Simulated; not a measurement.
# TiFe (Pm-3m): notebook

Runs on TiFe. Level: PBE. Tasks: single point.

All numbers are computed with an electronic-structure code; they aren't measurements. Logs are shortened: lines on timing, memory, paths and dates and some standing lists are left out, and cuts for length are marked.

## 1. The crystal as given

The structure is cubic, space group Pm-3m (No. 221). The conventional cell has a = 2.976 Å, b = 2.976 Å, c = 2.976 Å, α = 90.00°, β = 90.00°, γ = 90.00°. Around Fe (site symmetry m-3m) lie 8 Ti at 2.58 Å. Ti (site symmetry m-3m) has 8 Fe at 2.58 Å as nearest neighbours.

## 2. Single point, PBE, collinear spin, ferromagnetic start

Input file input.yaml:

```yaml
crystal:
  lattice:
    - [2.976, 0.0, 0.0]
    - [0.0, 2.976, 0.0]
    - [0.0, 0.0, 2.976]
  atoms:
    - { symbol: Fe, position: [0.0, 0.0, 0.0], spin: 3.0 }
    - { symbol: Ti, position: [0.5, 0.5, 0.5], spin: 1.0 }
hamiltonian:
  xc: pbe
  pseudopotentials: { kind: paw }
magnetization:
  spin_polarized: true
kpoints:
  mp_grid: { grid: [9, 9, 9] }
scf:
  occupations: { method: gaussian, width: 0.014 }
output:
  forces: true
  stress: true
  eigenvalues: true
```

Potentials or basis: built-in PAW.

Started as:

```sh
> dft run input.yaml --threads 2 --pin off --max-ram 5632MiB --backend cpu --events-out ev --progress --plain --runs-dir out
```

Log:

```text
Warning: RAYON_NUM_THREADS=2 ignored (pool sized by the plan → 2); use --threads N
Engine: dft, x86_64-unknown-linux-gnu
Pseudopotentials: kind: paw
Pseudopotential: Fe, paw, valence charge 16, recommended cutoff 420 eV (normal), Fe.paw
Pseudopotential: Ti, paw, valence charge 12, recommended cutoff 420 eV (normal), Ti.paw
Functional definition: PBE
  parameter kappa = 0.804
  parameter beta = 0.06672455060314922
  exchange = pbe_x(kappa = kappa, mu = beta*pi^2/3)
  correlation = pbe_c(beta = beta)
Crystal: 2 atoms, lattice volume = 26.357 Å³
Basis set: ecut = 420 eV, 485 PW (Γ), exchange–correlation on 40×40×40 points (8 copies of the dense FFT grid, shifted against one another)
Bands: 20, of which v1, the nominal top of the filled ones, is band 14 counted from 1 (13 counted from 0)
Symmetry: 48 space group operations
Space group: Pm-3m (ITA 221), of the structure as read, at distance tolerance 3.0e-5 Å
Magnetic group: BNS 221.92 (UNI 1594), of the structure as read, at distance tolerance 3.0e-5 Å
k-points: 35 of 729
Non-local potential: Fe, projectors of the file, l = 0: 3, l = 1: 2, l = 2: 3, l = 3: 1
Non-local potential: Ti, projectors of the file, l = 0: 3, l = 1: 2, l = 2: 3, l = 3: 1
PAW form: soft (Blöchl's): semilocal exchange-correlation on the pseudo side does not see the compensation charge
PAW one-centre angular grid: Fe, 590 points (default); XC on 64 Gauss nodes
PAW one-centre angular grid: Ti, 590 points (default); XC on 64 Gauss nodes
Initial density: superposition of atomic densities (chi_scale 0.1, normalization cell)
Starting moments: Σ|m| = 4 μB on 2 of 2 sites
Initial wavefunctions: pseudopotential atomic-orbital guess
Functional: x = pbe(κ = 0.804, μ = 0.2195149727645171), c = pbe(β = 0.06672455060314922)
SCF iter   1: F=—  HF=-6982.536111 eV  |F-HF|=—  |Δ(HF+E_count)|=         —  Δρ=2.56e-1 (↑2.56e-1 ↓1.65e-1)  dr2=2.41e0  dr2_m=1.03e1  M=0.016 μB ∫|m|=0.428 μB  β_m=0.30  ethr=3.10e-3  ⟨swp⟩=4.0  Hψ=5319  notcnv=0
Mixer restart at iter 1: flushing history
preconditioner: auto → none  [insulator: Δε(μ)=0.104 eV  Ē_g=5.328 eV  σ=0.014 eV  W_gap=1.00  n_scr=6 (ndim 8)  ℏωp=25.1 eV  f_vac=0.000  D(μ)=0.00/eV (n_scr^D=0)  ε∞_Penn≈23.1]
SCF iter   2: F=—  HF=-6980.594831 eV  |F-HF|=—  |Δ(HF+E_count)|=    1.94e0  Δρ=1.55e-1 (↑1.34e-1 ↓1.55e-1)  dr2=6.58e-1  dr2_m=4.91e0  M=0.033 μB ∫|m|=0.480 μB  β_m=0.52  ethr=3.10e-3  ⟨swp⟩=2.7  Hψ=3136  notcnv=0  defer=79
SCF iter   3: F=—  HF=-6982.922899 eV  |F-HF|=—  |Δ(HF+E_count)|=    2.33e0  Δρ=1.64e-1 (↑1.64e-1 ↓8.15e-2)  dr2=1.31e1  dr2_m=5.20e-1  M=0.033 μB ∫|m|=0.337 μB  β_m=0.40  ethr=2.35e-3  ⟨swp⟩=3.5  Hψ=3529  notcnv=0  defer=78
SCF iter   4: F=—  HF=-6980.952716 eV  |F-HF|=—  |Δ(HF+E_count)|=    1.97e0  Δρ=2.58e-2 (↑1.19e-2 ↓2.58e-2)  dr2=5.62e-2  dr2_m=8.43e-2  M=-0.016 μB ∫|m|=0.283 μB  β_m=0.43  ethr=2.35e-3  ⟨swp⟩=3.2  Hψ=3584  notcnv=0  defer=81
SCF iter   5: F=—  HF=-6980.994092 eV  |F-HF|=—  |Δ(HF+E_count)|=   4.14e-2  Δρ=6.93e-3 (↑3.59e-3 ↓6.93e-3)  dr2=1.15e-2  dr2_m=4.16e-3  M=-0.029 μB ∫|m|=0.215 μB  β_m=0.71  ethr=2.01e-4  ⟨swp⟩=2.1  Hψ=2453  notcnv=0  defer=83
SCF iter   6: F=—  HF=-6980.998147 eV  |F-HF|=—  |Δ(HF+E_count)|=   4.06e-3  Δρ=4.00e-3 (↑4.00e-3 ↓2.45e-3)  dr2=5.94e-4  dr2_m=2.49e-3  M=-0.032 μB ∫|m|=0.133 μB  β_m=0.86  ethr=4.09e-5  ⟨swp⟩=2.1  Hψ=2133  notcnv=0  defer=83
SCF iter   7: F=—  HF=-6980.997973 eV  |F-HF|=—  |Δ(HF+E_count)|=   1.74e-4  Δρ=2.05e-3 (↑2.05e-3 ↓8.05e-4)  dr2=1.40e-3  dr2_m=2.01e-4  M=-0.030 μB ∫|m|=0.072 μB  β_m=0.93  ethr=2.12e-6  ⟨swp⟩=2.1  Hψ=2354  notcnv=0  defer=83
SCF iter   8: F=—  HF=-6980.998187 eV  |F-HF|=—  |Δ(HF+E_count)|=   2.14e-4  Δρ=2.21e-4 (↑1.80e-4 ↓2.21e-4)  dr2=1.04e-6  dr2_m=9.11e-6  M=-0.022 μB ∫|m|=0.039 μB  β_m=0.96  ethr=2.12e-6  ⟨swp⟩=2.2  Hψ=2353  notcnv=0  defer=83
SCF iter   9: F=—  HF=-6980.998199 eV  |F-HF|=—  |Δ(HF+E_count)|=   1.17e-5  Δρ=7.06e-5 (↑7.06e-5 ↓6.72e-5)  dr2=1.27e-7  dr2_m=1.11e-6  M=-0.018 μB ∫|m|=0.027 μB  β_m=0.98  ethr=3.73e-9  ⟨swp⟩=2.4  Hψ=2465  notcnv=0  defer=83
SCF iter  10: F=—  HF=-6980.998200 eV  |F-HF|=—  |Δ(HF+E_count)|=   1.22e-6  Δρ=4.50e-5 (↑4.50e-5 ↓2.22e-5)  dr2=3.15e-7  dr2_m=2.35e-7  M=-0.016 μB ∫|m|=0.022 μB  β_m=0.99  ethr=4.52e-10  ⟨swp⟩=2.8  Hψ=2445  notcnv=0  defer=83
SCF iter  11: F=—  HF=-6980.998200 eV  |F-HF|=—  |Δ(HF+E_count)|=   2.07e-7  Δρ=2.10e-5 (↑2.10e-5 ↓4.65e-6)  dr2=1.32e-7  dr2_m=1.99e-8  M=-0.015 μB ∫|m|=0.021 μB  β_m=1.00  ethr=4.52e-10  ⟨swp⟩=2.0  Hψ=2305  notcnv=0  defer=83
SCF iter  12: F=—  HF=-6980.998200 eV  |F-HF|=—  |Δ(HF+E_count)|=   1.06e-8  Δρ=6.04e-6 (↑1.20e-6 ↓6.04e-6)  dr2=7.67e-9  dr2_m=2.54e-9  M=-0.015 μB ∫|m|=0.021 μB  β_m=0.82  ethr=4.52e-10  ⟨swp⟩=2.0  Hψ=1806  notcnv=0  defer=83
SCF iter  13: F=—  HF=-6980.998200 eV  |F-HF|=—  |Δ(HF+E_count)|=  3.38e-10  Δρ=1.74e-6 (↑1.74e-6 ↓1.18e-6)  dr2=2.06e-10  dr2_m=4.95e-10  M=-0.015 μB ∫|m|=0.021 μB  β_m=0.71  ethr=2.74e-11  ⟨swp⟩=2.3  Hψ=2024  notcnv=0  defer=83
SCF iter  14: F=—  HF=-6980.998200 eV  |F-HF|=—  |Δ(HF+E_count)|=  5.39e-10  Δρ=6.95e-7 (↑6.95e-7 ↓6.10e-7)  dr2=1.08e-10  dr2_m=7.75e-11  M=-0.015 μB ∫|m|=0.021 μB  β_m=0.86  ethr=1.00e-12  ⟨swp⟩=2.0  Hψ=2305  notcnv=0  defer=83
SCF iter  15: F=-6980.998200 eV  HF=-6980.998200 eV  |F-HF|=1.09e-11  |Δ(HF+E_count)|=  4.00e-11  Δρ=1.71e-7 (↑1.06e-7 ↓1.71e-7)  dr2=1.28e-11  dr2_m=1.47e-12  M=-0.015 μB ∫|m|=0.021 μB  ethr=1.00e-12  ⟨swp⟩=5.8  Hψ=4962  notcnv=0
SCF 1 converged in 15 iterations: F = -6980.998200 eV  dr2 = 1.28e-11
SCF converged after 15 iterations
Magnetization: -0.0153 μB (13.9923 up, 14.0077 down)
Absolute magnetization: 0.0212 μB (∫|ρ↑−ρ↓|, with the PAW one-centre terms)
Spin contamination: 0.0000 ħ² per cell (⟨S²⟩ above its minimum at these occupations)
Per-site moments (μB) at R_I (Å): [(0.0026662732427942433, 1.0631327856857768), (-0.012906366778221212, 1.0631327856857768)]
Free energy (F): -6980.998200 eV
Harris-Foulkes:  -6980.998200 eV  (|F-HF|=1.09e-11)
Internal energy: -6980.997968 eV  (E = F + TS)
E sigma→0 (E₀):  -6980.998084 eV
Entropy (-TS):   -0.000232 eV (-0.116 meV/atom)
Fermi energy:    16.957621 eV
--- Per-component energies (eV) ---
  E_band       = -354.059179
  E_kinetic    = 628.318410
  E_local      = -2961.162564  (includes V_loc(G=0)·N_el)
  E_nonlocal   = 221.042280
  E_hartree    = 1250.777078
  E_xc         = -217.240350
  E_vxc        = -276.279857  (∫ρ·V_xc dr)
  E_paw        = -2412.023516  (= ΣΔE_a)
  E_vpaw       = -467.532722  (= ΣTr[D̂ρ^β])
  E_aug_tail   = 0.000892  (compensation charges beyond the density's cutoff)
  E_ewald      = -3490.710198
  E_smearing   = -0.000232  (= −TS)
  E_closure    = 0.000000  (closes the sum)
  Σ components = -6980.998200   (vs F -6980.998200, Δ=0.00e0)
--- Forces (eV/Å), atoms counted from 1 ---
  atom   1  Fe     0.00000000    -0.00000000    -0.00000000
  atom   2  Ti     0.00000000     0.00000000    -0.00000000
  max |Σ_I F_I| component: 1.68e-29 eV/Å
--- Stress (GPa, compression-positive) ---
       -3.835994       0.000000       0.000000
        0.000000      -3.835994       0.000000
        0.000000       0.000000      -3.835994
  P = ⅓ Tr σ = -3.8360 GPa (-38.360 kbar)
--- Band table (eV; the first three rows and the last of 70) ---
  k-point 0 ↑: bands = ["-69.8299", "-39.8787", "-35.8861", "-35.8861", "-35.8861", "-15.9843", "-15.9843", "-15.9843", "9.6174", "13.4041", "13.4041", "16.0425", "16.0425", "16.0425", "18.2823", "18.2823", "20.1138", "20.1138", "20.1138", "26.4482"]
  k-point 1 ↑: bands = ["-69.8296", "-39.8759", "-35.8895", "-35.8856", "-35.8856", "-16.0220", "-15.9820", "-15.9820", "9.8661", "13.5225", "13.5251", "16.0248", "16.0248", "16.0960", "18.1346", "18.3357", "19.7714", "19.7714", "20.0460", "25.3838"]
  k-point 2 ↑: bands = ["-69.8287", "-39.8686", "-35.8980", "-35.8844", "-35.8844", "-16.1167", "-15.9760", "-15.9760", "10.5777", "13.8098", "13.8643", "15.9895", "15.9895", "16.2403", "17.7162", "18.4281", "19.0469", "19.0469", "19.8654", "23.4223"]
  k-point 34 ↓: bands = ["-69.8182", "-39.7994", "-35.9136", "-35.9135", "-35.9135", "-16.2284", "-16.2284", "-16.2281", "14.7133", "14.8856", "14.8856", "15.1981", "15.2064", "15.2064", "17.2046", "17.2046", "20.2726", "20.2726", "24.4792", "25.4934"]
```

It took 3.3 s on 2 threads of Intel Xeon Platinum 8488C (Sapphire Rapids), shared host; peak memory 0.39 GiB.

What came out:

```yaml
Free_energy: -6980.9982 eV
Pressure: -3.8 GPa
Band_gap_on_the_k_mesh: none (metal or under the smearing width)
Net_moment: -0.02 μB per cell
Absolute_moment: 0.02 μB per cell
```

Levels at points of the mesh, in eV from the Fermi level:
Spin up:
| k point | band 10 | band 11 | band 12 | band 13 | band 14 | band 15 | band 16 | band 17 | band 18 | band 19 |
| --- | --- | --- | --- | --- | --- | --- | --- | --- | --- | --- |
| (0.00, 0.00, 0.00) | -3.55 | -3.55 | -0.92 | -0.92 | -0.92 | 1.32 | 1.32 | 3.16 | 3.16 | 3.16 |
Spin down:
```tsv
k point	band 12	band 13	band 14	band 15	band 16	band 17
(0.00, 0.00, 0.00)	-0.92	-0.92	-0.92	1.31	1.31	3.15
```

Caveat: the starting moments collapsed, and a magnetic state may lie lower; the starting moments weren't kept.

## 3. Single point, PBE, collinear spin, ferromagnetic start

input.yaml, as its differences from that of step 2:

```diff
@@ -16,3 +16,3 @@
 scf:
-  occupations: { method: gaussian, width: 0.014 }
+  occupations: { method: gaussian, width: 0.015 }
 output:
```

Potentials or basis: built-in PAW.

Started as:

```sh
> dft run input.yaml --threads 2 --pin off --max-ram 5632MiB --backend cpu --events-out ev --progress --plain --runs-dir out
```

Log:

```text
Warning: RAYON_NUM_THREADS=2 ignored (pool sized by the plan → 2); use --threads N
Engine: dft, x86_64-unknown-linux-gnu
Pseudopotentials: kind: paw
Pseudopotential: Fe, paw, valence charge 16, recommended cutoff 420 eV (normal), Fe.paw
Pseudopotential: Ti, paw, valence charge 12, recommended cutoff 420 eV (normal), Ti.paw
Functional definition: PBE
  parameter kappa = 0.804
  parameter beta = 0.06672455060314922
  exchange = pbe_x(kappa = kappa, mu = beta*pi^2/3)
  correlation = pbe_c(beta = beta)
Crystal: 2 atoms, lattice volume = 26.357 Å³
Basis set: ecut = 420 eV, 485 PW (Γ), exchange–correlation on 40×40×40 points (8 copies of the dense FFT grid, shifted against one another)
Bands: 20, of which v1, the nominal top of the filled ones, is band 14 counted from 1 (13 counted from 0)
Symmetry: 48 space group operations
Space group: Pm-3m (ITA 221), of the structure as read, at distance tolerance 3.0e-5 Å
Magnetic group: BNS 221.92 (UNI 1594), of the structure as read, at distance tolerance 3.0e-5 Å
k-points: 35 of 729
Non-local potential: Fe, projectors of the file, l = 0: 3, l = 1: 2, l = 2: 3, l = 3: 1
Non-local potential: Ti, projectors of the file, l = 0: 3, l = 1: 2, l = 2: 3, l = 3: 1
PAW form: soft (Blöchl's): semilocal exchange-correlation on the pseudo side does not see the compensation charge
PAW one-centre angular grid: Fe, 590 points (default); XC on 64 Gauss nodes
PAW one-centre angular grid: Ti, 590 points (default); XC on 64 Gauss nodes
Initial density: superposition of atomic densities (chi_scale 0.1, normalization cell)
Starting moments: Σ|m| = 4 μB on 2 of 2 sites
Initial wavefunctions: pseudopotential atomic-orbital guess
Functional: x = pbe(κ = 0.804, μ = 0.2195149727645171), c = pbe(β = 0.06672455060314922)
SCF iter   1: F=—  HF=-6982.566527 eV  |F-HF|=—  |Δ(HF+E_count)|=         —  Δρ=2.56e-1 (↑2.56e-1 ↓1.66e-1)  dr2=2.42e0  dr2_m=1.04e1  M=0.016 μB ∫|m|=0.411 μB  β_m=0.30  ethr=3.10e-3  ⟨swp⟩=4.0  Hψ=5319  notcnv=0
Mixer restart at iter 1: flushing history
preconditioner: auto → none  [insulator: Δε(μ)=0.105 eV  Ē_g=5.328 eV  σ=0.015 eV  W_gap=1.00  n_scr=6 (ndim 8)  ℏωp=25.1 eV  f_vac=0.000  D(μ)=0.00/eV (n_scr^D=0)  ε∞_Penn≈23.1]
SCF iter   2: F=—  HF=-6980.602761 eV  |F-HF|=—  |Δ(HF+E_count)|=    1.96e0  Δρ=1.56e-1 (↑1.35e-1 ↓1.56e-1)  dr2=6.60e-1  dr2_m=4.94e0  M=0.033 μB ∫|m|=0.465 μB  β_m=0.52  ethr=3.10e-3  ⟨swp⟩=2.7  Hψ=3136  notcnv=0  defer=79
SCF iter   3: F=—  HF=-6982.933151 eV  |F-HF|=—  |Δ(HF+E_count)|=    2.33e0  Δρ=1.64e-1 (↑1.64e-1 ↓8.23e-2)  dr2=1.31e1  dr2_m=5.13e-1  M=0.033 μB ∫|m|=0.332 μB  β_m=0.40  ethr=2.36e-3  ⟨swp⟩=3.5  Hψ=3530  notcnv=0  defer=78
SCF iter   4: F=—  HF=-6980.952155 eV  |F-HF|=—  |Δ(HF+E_count)|=    1.98e0  Δρ=2.56e-2 (↑1.18e-2 ↓2.56e-2)  dr2=5.57e-2  dr2_m=8.28e-2  M=-0.016 μB ∫|m|=0.277 μB  β_m=0.43  ethr=2.36e-3  ⟨swp⟩=3.2  Hψ=3586  notcnv=0  defer=81
SCF iter   5: F=—  HF=-6980.993954 eV  |F-HF|=—  |Δ(HF+E_count)|=   4.18e-2  Δρ=6.84e-3 (↑3.51e-3 ↓6.84e-3)  dr2=1.15e-2  dr2_m=3.95e-3  M=-0.028 μB ∫|m|=0.210 μB  β_m=0.71  ethr=1.99e-4  ⟨swp⟩=2.1  Hψ=2453  notcnv=0  defer=83
SCF iter   6: F=—  HF=-6980.998184 eV  |F-HF|=—  |Δ(HF+E_count)|=   4.23e-3  Δρ=4.05e-3 (↑4.05e-3 ↓2.25e-3)  dr2=8.36e-4  dr2_m=2.37e-3  M=-0.032 μB ∫|m|=0.130 μB  β_m=0.86  ethr=4.11e-5  ⟨swp⟩=2.1  Hψ=2140  notcnv=0  defer=83
SCF iter   7: F=—  HF=-6980.998029 eV  |F-HF|=—  |Δ(HF+E_count)|=   1.55e-4  Δρ=1.81e-3 (↑1.81e-3 ↓7.91e-4)  dr2=9.86e-4  dr2_m=1.85e-4  M=-0.029 μB ∫|m|=0.071 μB  β_m=0.93  ethr=2.98e-6  ⟨swp⟩=2.3  Hψ=2347  notcnv=0  defer=83
SCF iter   8: F=—  HF=-6980.998202 eV  |F-HF|=—  |Δ(HF+E_count)|=   1.72e-4  Δρ=2.21e-4 (↑2.21e-4 ↓1.84e-4)  dr2=2.85e-6  dr2_m=9.34e-6  M=-0.022 μB ∫|m|=0.039 μB  β_m=0.96  ethr=2.98e-6  ⟨swp⟩=2.0  Hψ=2120  notcnv=0  defer=83
SCF iter   9: F=—  HF=-6980.998216 eV  |F-HF|=—  |Δ(HF+E_count)|=   1.39e-5  Δρ=9.27e-5 (↑9.27e-5 ↓6.28e-5)  dr2=8.05e-7  dr2_m=1.33e-6  M=-0.018 μB ∫|m|=0.026 μB  β_m=0.98  ethr=1.02e-8  ⟨swp⟩=2.3  Hψ=2388  notcnv=0  defer=83
SCF iter  10: F=—  HF=-6980.998217 eV  |F-HF|=—  |Δ(HF+E_count)|=   1.44e-6  Δρ=7.69e-5 (↑7.69e-5 ↓3.47e-5)  dr2=1.28e-6  dr2_m=5.54e-7  M=-0.015 μB ∫|m|=0.020 μB  β_m=0.99  ethr=2.88e-9  ⟨swp⟩=2.1  Hψ=2353  notcnv=0  defer=83
SCF iter  11: F=—  HF=-6980.998217 eV  |F-HF|=—  |Δ(HF+E_count)|=   2.88e-7  Δρ=3.22e-5 (↑3.22e-5 ↓6.42e-6)  dr2=2.73e-7  dr2_m=6.57e-8  M=-0.013 μB ∫|m|=0.018 μB  β_m=0.97  ethr=2.88e-9  ⟨swp⟩=2.0  Hψ=2020  notcnv=0  defer=83
SCF iter  12: F=—  HF=-6980.998217 eV  |F-HF|=—  |Δ(HF+E_count)|=   3.16e-8  Δρ=4.30e-6 (↑2.03e-6 ↓4.30e-6)  dr2=3.39e-9  dr2_m=1.78e-9  M=-0.013 μB ∫|m|=0.018 μB  β_m=0.90  ethr=9.75e-10  ⟨swp⟩=2.0  Hψ=1827  notcnv=0  defer=83
SCF iter  13: F=—  HF=-6980.998217 eV  |F-HF|=—  |Δ(HF+E_count)|=  4.28e-10  Δρ=1.33e-6 (↑1.33e-6 ↓4.92e-7)  dr2=5.24e-10  dr2_m=1.57e-10  M=-0.013 μB ∫|m|=0.018 μB  β_m=0.79  ethr=1.21e-11  ⟨swp⟩=2.4  Hψ=2023  notcnv=0  defer=83
SCF iter  14: F=-6980.998217 eV  HF=-6980.998217 eV  |F-HF|=0.00e0  |Δ(HF+E_count)|=  2.96e-10  Δρ=3.57e-7 (↑2.20e-7 ↓3.57e-7)  dr2=8.85e-12  dr2_m=1.83e-11  M=-0.013 μB ∫|m|=0.018 μB  ethr=1.87e-12  ⟨swp⟩=5.8  Hψ=5024  notcnv=0
SCF 1 converged in 14 iterations: F = -6980.998217 eV  dr2 = 8.85e-12
SCF converged after 14 iterations
Magnetization: -0.0131 μB (13.9935 up, 14.0065 down)
Absolute magnetization: 0.0180 μB (∫|ρ↑−ρ↓|, with the PAW one-centre terms)
Spin contamination: 0.0000 ħ² per cell (⟨S²⟩ above its minimum at these occupations)
Per-site moments (μB) at R_I (Å): [(0.002233165004173484, 1.0631327856857768), (-0.010957272732796926, 1.0631327856857768)]
Free energy (F): -6980.998217 eV
Harris-Foulkes:  -6980.998217 eV  (|F-HF|=0.00e0)
Internal energy: -6980.997943 eV  (E = F + TS)
E sigma→0 (E₀):  -6980.998080 eV
Entropy (-TS):   -0.000274 eV (-0.137 meV/atom)
Fermi energy:    16.958172 eV
--- Per-component energies (eV) ---
  E_band       = -354.055363
  E_kinetic    = 628.320017
  E_local      = -2961.169881  (includes V_loc(G=0)·N_el)
  E_nonlocal   = 221.044122
  E_hartree    = 1250.782237
  E_xc         = -217.240175
  E_vxc        = -276.279630  (∫ρ·V_xc dr)
  E_paw        = -2412.024958  (= ΣΔE_a)
  E_vpaw       = -467.535164  (= ΣTr[D̂ρ^β])
  E_aug_tail   = 0.000892  (compensation charges beyond the density's cutoff)
  E_ewald      = -3490.710198
  E_smearing   = -0.000274  (= −TS)
  E_closure    = -0.000000  (closes the sum)
  Σ components = -6980.998217   (vs F -6980.998217, Δ=0.00e0)
--- Forces (eV/Å), atoms counted from 1 ---
  atom   1  Fe     0.00000000     0.00000000    -0.00000000
  atom   2  Ti     0.00000000    -0.00000000     0.00000000
  max |Σ_I F_I| component: 3.94e-30 eV/Å
--- Stress (GPa, compression-positive) ---
       -3.839730       0.000000       0.000000
        0.000000      -3.839730       0.000000
        0.000000       0.000000      -3.839730
  P = ⅓ Tr σ = -3.8397 GPa (-38.397 kbar)
--- Band table (eV; the first three rows and the last of 70) ---
  k-point 0 ↑: bands = ["-69.8295", "-39.8794", "-35.8857", "-35.8857", "-35.8857", "-15.9850", "-15.9850", "-15.9850", "9.6169", "13.4038", "13.4038", "16.0425", "16.0425", "16.0425", "18.2816", "18.2816", "20.1135", "20.1135", "20.1135", "26.4479"]
  k-point 1 ↑: bands = ["-69.8292", "-39.8765", "-35.8891", "-35.8853", "-35.8853", "-16.0227", "-15.9826", "-15.9826", "9.8656", "13.5222", "13.5248", "16.0248", "16.0248", "16.0961", "18.1340", "18.3351", "19.7712", "19.7712", "20.0457", "25.3834"]
  k-point 2 ↑: bands = ["-69.8283", "-39.8692", "-35.8976", "-35.8840", "-35.8840", "-16.1174", "-15.9767", "-15.9767", "10.5772", "13.8095", "13.8641", "15.9896", "15.9896", "16.2404", "17.7155", "18.4276", "19.0466", "19.0466", "19.8651", "23.4219"]
  k-point 34 ↓: bands = ["-69.8184", "-39.7981", "-35.9138", "-35.9136", "-35.9136", "-16.2271", "-16.2271", "-16.2268", "14.7135", "14.8858", "14.8858", "15.1985", "15.2068", "15.2068", "17.2042", "17.2042", "20.2744", "20.2744", "24.4799", "25.4935"]
```

It took 3.3 s on 2 threads of Intel Xeon Platinum 8488C (Sapphire Rapids), shared host; peak memory 0.39 GiB.

What came out:

| Property | Result |
| --- | --- |
| Free energy | -6980.9982 eV |
| Pressure | -3.8 GPa |
| Band gap on the k mesh | none (metal or under the smearing width) |
| Net moment | -0.01 μB per cell |
| Absolute moment | 0.02 μB per cell |

Caveat: the starting moments collapsed, and a magnetic state may lie lower; the starting moments weren't kept.

## 4. Single point, PBE, collinear spin, ferromagnetic start

input.yaml, as its differences from that of step 3:

```diff
@@ -16,3 +16,3 @@
 scf:
-  occupations: { method: gaussian, width: 0.015 }
+  occupations: { method: gaussian, width: 0.016 }
 output:
```

Started as:

```sh
> dft run input.yaml --threads 2 --pin off --max-ram 5632MiB --backend cpu --events-out ev --progress --plain --runs-dir out
```

Wall time 3.2 s (2 threads of Intel Xeon Platinum 8488C (Sapphire Rapids), shared host); peak memory 0.4 GiB.

It converged, with:

```yaml
Free_energy: -6980.9982 eV
Pressure: -3.8 GPa
Band_gap_on_the_k_mesh: none (metal or under the smearing width)
Net_moment: -0.01 μB per cell
Absolute_moment: 0.01 μB per cell
```

Levels at points of the mesh, in eV from the Fermi level:
Spin up:
```tsv
k point	band 12	band 13	band 14	band 15	band 16	band 17
(0.00, 0.00, 0.00)	-0.92	-0.92	-0.92	1.32	1.32	3.15
```
Spin down:
```csv
k point,band 10,band 11,band 12,band 13,band 14,band 15,band 16,band 17,band 18,band 19
"(0.00, 0.00, 0.00)",-3.56,-3.56,-0.92,-0.92,-0.92,1.32,1.32,3.15,3.15,3.15
```

Caveat: the starting moments collapsed, and a magnetic state may lie lower; the starting moments weren't kept.
